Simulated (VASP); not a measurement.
Input of a VASP 6.6.1 run:

The input INCAR:

```
SYSTEM = FeN
  PREC = Accurate
  ENCUT = 600
  EDIFF = 1E-6
  ISMEAR = 0
  SIGMA = 0.1
  LREAL = .FALSE.
  LASPH = .TRUE.
  NELM = 150
  ALGO = Normal
  ISIF = 3
  LWAVE = .FALSE.
  LCHARG = .FALSE.
  ISPIN = 2
  MAGMOM = 3 0
  LORBIT = 11
  LMAXMIX = 4
  LDAU = .TRUE.
  LDAUTYPE = 1
  LDAUL = 2 -1
  LDAUU = 4.5 0
  LDAUJ = 1 0
  LDAUPRINT = 1
  GGA = PS
  IBRION = 2
  NSW = 40
  EDIFFG = -0.02
```

File KPOINTS:

```
regular mesh
0
G
  11 11 11
  0 0 0
```

POSCAR

```
FeN
1.0
   -0.0282610000      2.1745470000      2.1573930000
    2.1345920000     -0.0105420000      2.1396740000
    2.1261290000      2.1483650000     -0.0020800000
Fe N
1 1
Direct
    0.0000000000      0.0000000000      0.0000000000
    0.7500000000      0.7500000000      0.7500000000
```

Potentials or basis: VASP PAW PBE potentials, release 64 (Fe, N).

The run is started by

```bash
$ cat potpaw_PBE.64/Fe/POTCAR potpaw_PBE.64/N/POTCAR > POTCAR
$ mpirun -np 1 vasp_std > vasp.out
```

Q: What does it give for the space group after relaxing (to 0.05 Å)?

A: F-43m (No. 216).

Q: Predict the band gap on the k mesh.

A: None (metal or under the smearing width).

Q: Predict the relaxed cell.

A: a = 3.173 Å, b = 3.174 Å, c = 3.174 Å, α = 59.99°, β = 59.98°, γ = 59.98°.

Q: Predict the relaxed volume.

A: 11.30 Å³/atom.

Eigenvalues of the final occupation matrices:
```csv
site,spin,trace,eigenvalues
site 1 d,1,4.83,0.96 0.96 0.96 0.97 0.97
site 1 d,2,1.20,0.07 0.07 0.35 0.35 0.35
```

Caveat: the PAW data sets were made with another functional, which shifts forces and pressure a little; a cell with one magnetic atom can't hold antiferromagnetic order, which such compounds often take. The state reached can hang on the start; a lower one may exist.

Cost: the PBEsol+U cell relaxation behind this (2 atoms in its input) needed 11 min of wall time on one MPI rank of Intel Xeon 6975P-C (Granite Rapids). The host was shared with other jobs.
